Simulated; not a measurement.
Crystal: Ta2O5.

```
Ta O
1.0
     3.67700    0.00000    0.00000
     0.00000    3.89700    0.00000
     0.00000    0.00000    6.21700
Ta O
2 5
Direct
  0.00000 0.00000 0.00000
  0.50000 0.00000 0.50000
  0.00000 0.50000 0.00000
  0.50000 0.00000 0.00000
  0.50000 0.50000 0.50000
  0.00000 0.00000 0.68100
  0.00000 0.00000 0.31900
```

```yaml
Program: an electronic-structure code
Task: relaxation of cell and atoms
Functional: revPBE
Potentials_or_basis: built-in PAW
Cutoff: "420 eV (not typed: the program's choice for these potentials)"
k_mesh: 5 × 5 × 4
Occupations: fermi-dirac, width 0.05 eV
Spin: no spin polarisation
```

At the start: volume 12.73 Å³/atom.

Problem. Where does the relaxation end?

Solution. It ends after 9 steps and the volume is 13.56 Å³/atom (+6.5 %); space group Pmmm (No. 47, to 0.05 Å).

Step by step:
| step | energy change (eV) | largest force (eV/Å) | volume (Å³) |
| --- | --- | --- | --- |
| 1 | 0.0000 | 0.8687 | 89.09 |
| 2 | -0.2683 | 0.6912 | 94.87 |
| 3 | -0.2873 | 0.0858 | 94.54 |
| 4 | -0.2905 | 0.0039 | 94.45 |
| 5 | -0.2904 | 0.0014 | 94.51 |
| 6 | -0.3255 | 0.0023 | 94.51 |
| 7 | -0.3255 | 0.0017 | 94.88 |
| 8 | -0.3254 | 0.0000 | 94.91 |
| 9 | -0.3268 | 0.0001 | 94.91 |

Final structure:
```
CELL_PARAMETERS angstrom
3.70305 0.00000 0.00000
0.00000 3.89699 0.00000
0.00000 0.00000 6.57702
ATOMIC_POSITIONS crystal
Ta 0.00000 0.00000 0.00000
Ta 0.50000 0.00000 0.50000
O 0.00000 0.50000 0.00000
O 0.50000 0.00000 0.00000
O 0.50000 0.50000 0.50000
O 0.00000 0.00000 0.67981
O 0.00000 0.00000 0.32019
```

Caveat: the plane-wave basis is chosen anew once the cell has moved, so the energies of steps on either side of that aren't comparable; the pressure holds a Pulay correction of +0.6 GPa for the finite cutoff; the PAW data sets come from PBE, with cores solved anew for the run's functional, which leaves a small shift of forces and pressure.

Run time: the revPBE cell relaxation behind this (7 atoms in its input) took 13 s of wall time on 4 threads of Arm Neoverse V2, with a peak memory of 0.43 GiB. The command was `dft run input.yaml --threads 4 --pin off --max-ram 11264MiB --backend cpu --events-out ev --progress --plain --runs-dir out`. The host was shared, so the time is rough. The program was a development build.
